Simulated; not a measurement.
# Ti12H2CO: reference runs

Reference runs on Ti12H2CO: the cell as given.

Program: an electronic-structure code. These are calculated values, not measurements. Logs are shortened: lines on timing, memory, paths and dates and some standing lists are left out, and cuts for length are marked.

### 1 The cell of the first run

The cell holds a slab with vacuum, 16 atoms: a = 5.742 Å, b = 5.742 Å, c = 22.688 Å, α = 90.00°, β = 90.00°, γ = 120.00°.

### 2 Single point, PBE

Contents of input.yaml:

```yaml
crystal:
  lattice:
    - [5.7417070632, 0.0, 0.0]
    - [-2.8708535316, 4.9724641778, 0.0]
    - [0.0, 0.0, 22.6880841858]
  atoms:
    - { symbol: Ti, position: [0.3333333333, 0.1666666667, 0.3526080005] }
    - { symbol: Ti, position: [0.3333333333, 0.6666666667, 0.3526080005] }
    - { symbol: Ti, position: [0.8333333333, 0.1666666667, 0.3526080005] }
    - { symbol: Ti, position: [0.8333333333, 0.6666666667, 0.3526080005] }
    - { symbol: Ti, position: [0.6666666667, 0.3333333333, 0.4559239999] }
    - { symbol: Ti, position: [0.6666666667, 0.8333333333, 0.4559239999] }
    - { symbol: Ti, position: [0.1666666667, 0.3333333333, 0.4559239999] }
    - { symbol: Ti, position: [0.1666666667, 0.8333333333, 0.4559239999] }
    - { symbol: Ti, position: [0.0, 0.5, 0.5592399994] }
    - { symbol: Ti, position: [0.0, 0.0, 0.5592399994] }
    - { symbol: Ti, position: [0.5, 0.5, 0.5592399994] }
    - { symbol: Ti, position: [0.5, 0.0, 0.5592399994] }
    - { symbol: C, position: [0.5, 0.0, 0.6897049596] }
    - { symbol: O, position: [0.6115968231, -0.1333268184, 0.6897049596] }
    - { symbol: H, position: [0.6185609445, 0.2177968523, 0.6897049596] }
    - { symbol: H, position: [0.2822005592, -0.099232273, 0.6897049596] }
hamiltonian:
  xc: pbe
  pseudopotentials: { kind: paw }
kpoints:
  mp_grid: { grid: [6, 6, 1] }
scf:
  occupations: { method: fermi_dirac, width: 0.05 }
output:
  forces: true
  eigenvalues: true
efield:
  axis: 3
  dipole_correction: true
  ramp_width: 0.04
```

Potentials or basis: built-in PAW.

Command:

```console
$ dft run input.yaml --threads 4 --pin off --max-ram 11264MiB --backend cpu --events-out ev --progress --plain --runs-dir out
```

Log:

```text
Warning: RAYON_NUM_THREADS=4 ignored (pool sized by the plan → 4); use --threads N
Engine: dft, aarch64-unknown-linux-gnu
Pseudopotentials: kind: paw
Pseudopotential: Ti, paw, valence charge 12, recommended cutoff 420 eV (normal), Ti.paw
Pseudopotential: C, paw, valence charge 4, recommended cutoff 420 eV (normal), C.paw
Pseudopotential: O, paw, valence charge 6, recommended cutoff 420 eV (normal), O.paw
Pseudopotential: H, paw, valence charge 1, recommended cutoff 420 eV (normal), H.paw
Functional definition: PBE
  parameter kappa = 0.804
  parameter beta = 0.06672455060314922
  exchange = pbe_x(kappa = kappa, mu = beta*pi^2/3)
  correlation = pbe_c(beta = beta)
Crystal: 16 atoms, lattice volume = 647.755 Å³
Basis set: ecut = 420 eV, 12747 PW (Γ), exchange–correlation on 80×80×320 points (8 copies of the dense FFT grid, shifted against one another)
Bands: 94, of which v1, the nominal top of the filled ones, is band 78 counted from 1 (77 counted from 0)
Symmetry: 1 space group operations
Space group: P1 (ITA 1), of the structure as read, at distance tolerance 8.7e-5 Å
k-points: 20 of 36 (time reversal used)
Non-local potential: Ti, projectors of the file, l = 0: 3, l = 1: 2, l = 2: 3, l = 3: 1
Non-local potential: C, projectors of the file, l = 0: 2, l = 1: 2, l = 2: 1
Non-local potential: O, projectors of the file, l = 0: 2, l = 1: 2, l = 2: 1
Non-local potential: H, projectors of the file, l = 0: 2, l = 1: 1
PAW form: soft (Blöchl's): semilocal exchange-correlation on the pseudo side does not see the compensation charge
PAW one-centre angular grid: Ti, 590 points (default); XC on 64 Gauss nodes
PAW one-centre angular grid: C, 110 points (default); XC on 64 Gauss nodes
PAW one-centre angular grid: O, 110 points (default); XC on 64 Gauss nodes
PAW one-centre angular grid: H, 110 points (default); XC on 64 Gauss nodes
Initial density: superposition of atomic densities (neutral atoms: chi_scale 0, normalization atom), corrected by the library's trained network
Initial wavefunctions: pseudopotential atomic-orbital guess
Functional: x = pbe(κ = 0.804, μ = 0.2195149727645171), c = pbe(β = 0.06672455060314922)
SCF iter   1: F=—  HF=-30837.477016 eV  |F-HF|=—  |Δ(HF+E_count)|=         —  Δρ=5.99e-3  dr2=6.53e-1  ethr=1.77e-3  p=-0.027 e·Å  D=-7.51e-3 V/Å  ΔV_dip=0.17 eV  dr2_dipole=1.19e-1  V_vac-E_F(+/−)=4.42/4.26 eV  ⟨swp⟩=9.7  Hψ=9161  notcnv=0
efield: sawtooth ramp at fractional position 0.0012 (placed from the atoms, in the widest stretch of the axis that holds none; the zero of the levels goes with the place), width 0.0400; the density the first Hamiltonian is built on has a dipole p = -0.027 e·Å; the dipole correction subtracts the counter field D = -7.51e-3 V/Å, which shifts the + side's vacuum level by +0.17 eV against the − side's; the planar-averaged density in the ramp window peaks in size at 9.9e-5 e/Å³
preconditioner: auto → LDOS  [metal: Δε(μ)=0.005 eV  Ē_g=3.013 eV  σ=0.050 eV  W_gap=0.03  n_scr=92 (ndim 8)  ℏωp=11.1 eV  f_vac=0.552  D(μ)=24.72/eV (n_scr^D=216)  β→1.0]
SCF iter   2: F=—  HF=-30837.458948 eV  |F-HF|=—  |Δ(HF+E_count)|=   1.81e-2  Δρ=3.26e-3  dr2=4.49e-2  ethr=4.19e-4  p=0.025 e·Å  D=6.98e-3 V/Å  ΔV_dip=-0.16 eV  dr2_dipole=1.27e-3  V_vac-E_F(+/−)=4.36/4.52 eV  ⟨swp⟩=3.9  Hψ=3142  notcnv=0
SCF iter   3: F=—  HF=-30837.454455 eV  |F-HF|=—  |Δ(HF+E_count)|=   4.49e-3  Δρ=9.94e-4  dr2=8.23e-3  ethr=2.88e-5  p=0.027 e·Å  D=7.47e-3 V/Å  ΔV_dip=-0.17 eV  dr2_dipole=2.02e-6  V_vac-E_F(+/−)=4.37/4.54 eV  ⟨swp⟩=2.8  Hψ=3822  notcnv=0
SCF iter   4: F=—  HF=-30837.453743 eV  |F-HF|=—  |Δ(HF+E_count)|=   7.11e-4  Δρ=3.06e-4  dr2=1.22e-3  ethr=5.28e-6  p=0.034 e·Å  D=9.46e-3 V/Å  ΔV_dip=-0.21 eV  dr2_dipole=8.53e-6  V_vac-E_F(+/−)=4.36/4.58 eV  ⟨swp⟩=2.2  Hψ=2659  notcnv=0
SCF iter   5: F=—  HF=-30837.453902 eV  |F-HF|=—  |Δ(HF+E_count)|=   1.58e-4  Δρ=1.43e-4  dr2=2.58e-4  ethr=7.84e-7  p=0.038 e·Å  D=1.07e-2 V/Å  ΔV_dip=-0.24 eV  dr2_dipole=9.08e-8  V_vac-E_F(+/−)=4.36/4.60 eV  ⟨swp⟩=2.0  Hψ=2528  notcnv=0
SCF iter   6: F=—  HF=-30837.453965 eV  |F-HF|=—  |Δ(HF+E_count)|=   6.32e-5  Δρ=3.27e-5  dr2=1.38e-5  ethr=1.66e-7  p=0.042 e·Å  D=1.16e-2 V/Å  ΔV_dip=-0.26 eV  dr2_dipole=7.54e-8  V_vac-E_F(+/−)=4.35/4.62 eV  ⟨swp⟩=2.0  Hψ=2403  notcnv=0
SCF iter   7: F=—  HF=-30837.453869 eV  |F-HF|=—  |Δ(HF+E_count)|=   9.60e-5  Δρ=1.58e-5  dr2=2.56e-6  ethr=8.83e-9  p=0.042 e·Å  D=1.18e-2 V/Å  ΔV_dip=-0.27 eV  dr2_dipole=1.67e-7  V_vac-E_F(+/−)=4.35/4.62 eV  ⟨swp⟩=3.5  Hψ=3996  notcnv=0
SCF iter   8: F=—  HF=-30837.453871 eV  |F-HF|=—  |Δ(HF+E_count)|=   1.53e-6  Δρ=4.97e-6  dr2=4.36e-7  ethr=1.64e-9  p=0.043 e·Å  D=1.19e-2 V/Å  ΔV_dip=-0.27 eV  dr2_dipole=5.49e-8  V_vac-E_F(+/−)=4.35/4.62 eV  ⟨swp⟩=2.9  Hψ=3785  notcnv=0
SCF iter   9: F=-30837.453871 eV  HF=-30837.453871 eV  |F-HF|=6.55e-8  |Δ(HF+E_count)|=   3.06e-7  Δρ=1.70e-6  dr2=2.73e-8  ethr=6.41e-11  p=0.043 e·Å  D=1.19e-2 V/Å  ΔV_dip=-0.27 eV  dr2_dipole=1.08e-9  V_vac-E_F(+/−)=4.35/4.62 eV  ⟨swp⟩=9.8  Hψ=6951  notcnv=0
SCF 1 converged in 9 iterations: F = -30837.453871 eV  dr2 = 2.73e-8
SCF converged after 9 iterations
Free energy (F): -30837.453871 eV
Harris-Foulkes:  -30837.453871 eV  (|F-HF|=6.55e-8)
Internal energy: -30837.237905 eV  (E = F + TS)
E sigma→0 (E₀):  -30837.345888 eV
Entropy (-TS):   -0.215967 eV (-13.498 meV/atom)
Fermi energy:    1.752087 eV
Dipole field:    D = 0.011938 V/Å  (p = 0.042735 e·Å, saw-weighted, corrected)
Work function:   Φ+ = 4.3512 eV   Φ− = 4.6221 eV
Levels:          The Fermi level and band energies are counted from a zero that moves with the ramp; work functions are not
--- Per-component energies (eV) ---
  E_band       = -3639.520994
  E_kinetic    = 3557.951383
  E_local      = -133294.849103  (includes V_loc(G=0)·N_el)
  E_nonlocal   = 186.184653
  E_hartree    = 64819.120985
  E_xc         = -1300.445564
  E_vxc        = -1627.751737  (∫ρ·V_xc dr)
  E_paw        = -12833.641517  (= ΣΔE_a)
  E_vpaw       = -2101.295564  (= ΣTr[D̂ρ^β])
  E_aug_tail   = 0.000993  (compensation charges beyond the density's cutoff)
  E_efield     = 0.000255  (sawtooth field / dipole correction)
  E_vefield    = 1.996951  (∫n·V_field dr)
  E_ewald      = 48028.440010
  E_smearing   = -0.215967  (= −TS)
  E_closure    = 0.000000  (closes the sum)
  Σ components = -30837.453871   (vs F -30837.453871, Δ=0.00e0)
--- Forces (eV/Å), atoms counted from 1 ---
  atom   1  Ti    -0.00870754     0.00621141     0.30095010
  atom   2  Ti     0.01717220    -0.00193521     0.27358290
  atom   3  Ti     0.00927509    -0.01290636     0.27638097
  atom   4  Ti    -0.02155815     0.01234850     0.28599385
  atom   5  Ti     0.01719657     0.00857118    -0.10782226
  atom   6  Ti    -0.01312364     0.00450705    -0.06516084
[... 8 lines left out ...]
  atom  15  H     -0.26787950     0.92190810     0.12905204
  atom  16  H     -0.95226997    -0.13523320     0.12739043
  max |Σ_I F_I| component: 1.28e-4 eV/Å
--- Band table (eV; the first three rows and the last of 20) ---
  k-point 0: bands = ["-55.0500", "-55.0341", "-54.9600", "-54.9530", "-54.9386", "-54.9354", "-54.9352", "-54.9237", "-54.7917", "-54.7157", "-54.7006", "-54.6963", "-31.5901", "-31.5886", "-31.5878", "-31.5475", "-31.5472", "-31.5462", "-31.5024", "-31.4388", "-31.4314", "-31.4241", "-31.3343", "-31.2589", "-31.2535", "-31.2310", "-31.1466", "-31.1417", "-31.1359", "-31.1266", "-31.1178", "-31.1149", "-31.1096", "-31.1040", "-31.0984", "-30.9793", "-30.9780", "-30.9745", "-30.9734", "-30.9529", "-30.9425", "-30.9361", "-30.9221", "-30.8569", "-30.8552", "-30.8525", "-30.7308", "-30.7305", "-20.5096", "-9.6899", "-6.2360", "-5.0396", "-4.2684", "-3.7718", "-2.4672", "-1.2402", "-0.6577", "-0.6518", "-0.6483", "-0.5552", "-0.5217", "-0.5153", "-0.3376", "-0.1156", "-0.1076", "-0.0677", "0.1716", "0.1722", "0.1816", "0.8131", "0.8221", "0.8227", "1.6564", "1.7880", "1.9522", "1.9604", "1.9673", "2.2343", "2.2904", "2.2993", "2.3081", "2.3646", "2.5428", "2.5432", "2.7277", "2.7285", "2.7804", "2.7807", "2.7891", "2.8261", "2.8300", "2.8318", "2.8436", "2.8572"]
  k-point 1: bands = ["-55.0434", "-55.0277", "-54.9636", "-54.9540", "-54.9435", "-54.9373", "-54.9352", "-54.9256", "-54.7862", "-54.7177", "-54.7036", "-54.6969", "-31.5678", "-31.5673", "-31.5529", "-31.5266", "-31.5261", "-31.5106", "-31.4894", "-31.4220", "-31.4163", "-31.4060", "-31.3311", "-31.2714", "-31.2601", "-31.2413", "-31.1490", "-31.1425", "-31.1367", "-31.1330", "-31.1307", "-31.1266", "-31.1222", "-31.1069", "-31.0952", "-31.0242", "-31.0172", "-30.9879", "-30.9827", "-30.9480", "-30.9378", "-30.9321", "-30.9125", "-30.8770", "-30.8729", "-30.8471", "-30.7672", "-30.7390", "-20.5094", "-9.6927", "-6.2473", "-5.0200", "-4.2452", "-3.5900", "-2.2801", "-1.0540", "-0.7950", "-0.5912", "-0.5598", "-0.5569", "-0.4454", "-0.4210", "-0.3109", "0.0297", "0.0605", "0.0829", "0.2625", "0.2748", "0.2817", "0.8578", "0.8683", "0.8777", "1.6493", "1.7282", "1.8677", "1.9309", "1.9632", "2.1098", "2.1519", "2.1798", "2.2054", "2.2843", "2.4486", "2.5637", "2.6016", "2.6217", "2.6542", "2.6700", "2.6770", "2.6923", "2.7672", "2.8626", "2.8777", "2.8926"]
  k-point 2: bands = ["-55.0257", "-55.0102", "-54.9775", "-54.9614", "-54.9549", "-54.9376", "-54.9353", "-54.9285", "-54.7715", "-54.7277", "-54.7081", "-54.6972", "-31.5155", "-31.5149", "-31.4771", "-31.4762", "-31.4624", "-31.4548", "-31.4088", "-31.3866", "-31.3825", "-31.3685", "-31.3246", "-31.2992", "-31.2765", "-31.2643", "-31.1999", "-31.1917", "-31.1913", "-31.1837", "-31.1378", "-31.1234", "-31.1071", "-31.1052", "-31.0834", "-31.0792", "-31.0716", "-31.0137", "-31.0068", "-30.9461", "-30.9358", "-30.9258", "-30.9211", "-30.9141", "-30.9083", "-30.8634", "-30.8254", "-30.7611", "-20.5091", "-9.6983", "-6.2690", "-4.9831", "-4.2146", "-3.0450", "-1.7617", "-1.3801", "-0.6582", "-0.5542", "-0.3641", "-0.3545", "-0.3395", "-0.1443", "-0.1274", "0.1983", "0.4996", "0.5168", "0.5235", "0.5543", "0.5603", "0.9695", "0.9816", "1.0458", "1.4034", "1.5607", "1.6165", "1.6659", "1.6776", "1.7581", "1.8894", "1.9200", "1.9491", "2.1275", "2.1750", "2.2104", "2.2288", "2.2853", "2.2868", "2.3044", "2.5163", "2.5842", "2.7014", "2.7061", "2.8443", "3.0047"]
  k-point 19: bands = ["-55.0100", "-54.9901", "-54.9866", "-54.9839", "-54.9599", "-54.9374", "-54.9355", "-54.9279", "-54.7560", "-54.7434", "-54.7045", "-54.7006", "-31.4831", "-31.4768", "-31.4453", "-31.4395", "-31.4252", "-31.4174", "-31.3662", "-31.3521", "-31.3364", "-31.3199", "-31.3059", "-31.2851", "-31.2761", "-31.2698", "-31.2682", "-31.2556", "-31.2306", "-31.2269", "-31.2265", "-31.2012", "-31.0909", "-31.0787", "-31.0537", "-31.0489", "-31.0415", "-31.0376", "-30.9936", "-30.9843", "-30.9618", "-30.9606", "-30.9275", "-30.9250", "-30.9133", "-30.9119", "-30.7996", "-30.7863", "-20.5086", "-9.7233", "-6.2620", "-4.9243", "-4.1992", "-2.2431", "-2.2272", "-1.1150", "-1.0767", "-0.2323", "-0.2260", "-0.1985", "-0.0019", "0.0256", "0.0462", "0.0472", "0.7939", "0.8002", "0.8058", "0.8109", "0.8951", "0.9319", "1.2367", "1.2700", "1.2711", "1.2896", "1.3208", "1.3699", "1.5380", "1.5474", "1.5504", "1.6343", "1.7370", "1.7458", "1.7882", "1.8705", "2.0042", "2.0267", "2.3574", "2.3848", "2.4609", "2.4662", "2.5243", "2.5988", "2.9952", "3.1311"]
```

Run time: 33 s. Hardware: 4 threads of Arm Neoverse V1, shared host; peak memory 2 GiB.

What came out:

- Free energy: -30837.4539 eV
- Largest force: 1.423 eV/Å
- Band gap on the k mesh: none (metal or under the smearing width)
- Work function of the upper face: 4.35 eV
- Work function of the lower face: 4.62 eV
- Dipole across the slab: 0.043 e·Å

Forces in eV/Å, atoms in the order of the input:
```
Ti  -0.009  0.006  0.301
Ti   0.017 -0.002  0.274
Ti   0.009 -0.013  0.276
Ti  -0.022  0.012  0.286
Ti   0.017  0.009 -0.108
Ti  -0.013  0.005 -0.065
Ti  -0.004  0.003 -0.056
Ti   0.001 -0.020 -0.101
Ti  -0.001 -0.014 -0.421
Ti   0.126  0.056 -0.107
Ti   0.009 -0.137 -0.073
Ti  -0.018  0.015 -0.024
C   -0.048  0.030 -0.053
O    1.154 -0.738 -0.386
H   -0.268  0.922  0.129
H   -0.952 -0.135  0.127
```

Levels at points of the mesh, in eV from the Fermi level:
```csv
k point,band 76,band 77,band 78,band 79,band 80,band 81
"(0.00, 0.00, 0.00)",0.21,0.22,0.48,0.54,0.55,0.56
"(0.00, -0.50, 0.00)",-0.38,-0.25,-0.19,-0.19,-0.12,-0.01
"(-0.50, 0.00, 0.00)",-0.39,-0.25,-0.20,-0.19,-0.12,-0.02
"(-0.50, -0.50, 0.00)",-0.38,-0.21,-0.20,-0.20,-0.12,-0.02
```

Caveat: semilocal functionals often make such compounds metallic where correlation or magnetic order opens a gap, which also shifts bond lengths.
